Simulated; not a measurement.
The elements of this relaxed crystal are hidden behind letters.

```
lattice vectors (Å)
  -1.5197    1.6306    6.8735
   1.5197   -1.6306    6.8735
   1.5197    1.6306   -6.8735
fractional positions
X 0.6852 0.1852 0.5000
X 0.3148 0.8148 0.5000
X 0.5000 0.5000 0.0000
Z 0.8683 0.3683 0.5000
Z 0.1317 0.6317 0.5000
Z 0.9356 0.9356 0.0000
Z 0.0644 0.0644 0.0000
```

The calculation used DFT PBE, scalar-relativistic, plane waves, PAW. Settings of the last relaxation (7-atom cell): 420 eV, 16×16×16 k points, Gaussian smearing of 0.10 eV, no spin polarisation.

* Space group: Immm (No. 71)
* Conventional cell: a = 3.039 Å, b = 3.261 Å, c = 13.747 Å
* Volume per atom: 9.73 Å³
* Density: 4.55 g/cm³
* Energy over the elements: −0.94 eV/atom
* Gap on the 16×16×16 mesh of the 7-atom cell: 0 eV (a metal)

Energies are uncorrected and count from the elements' standard states at the same level.

**Question.** X is a d-block element of period 4 and Z is a p-block element of period 2. Which elements are they?

**Answer.** X = Ti, Z = B, so the formula is Ti3B4. Density times volume gives a mean mass of 4.55 × 9.73/1.6605 = 26.7 u per atom, and this set has 26.7 u. Among the elements that the hints allow, noble gases aside, only these give it. Around Ti on a site of symmetry mm2 lie 6 B at 2.33–2.35 Å, 1 B at 2.52 Å and 6 Ti at 2.85–2.96 Å; Ti on a site of symmetry mmm has 12 B at 2.40–2.44 Å; B on its first site is surrounded by 2 B at 1.78 Å and 7 Ti at 2.35–2.52 Å; 1 more site not described.

Symmetry constrained the relaxation, so the result can be a saddle point.

Wall time of the runs with 7 atoms in the input, where recorded: PBE single point (2 runs), 29 to 92 s each; PBE cell relaxation, 13 min. They ran on one thread of Intel Xeon at 2.5 GHz (Skylake/Cascade Lake). Launch command: `dft run input.yaml --threads 1 --pin off --max-ram 2560MiB --backend cpu --events-out ev --progress --plain --runs-dir out`. The times give a sense of scale, and aren't a controlled comparison. The hosts were shared with other jobs. The program was a development build.
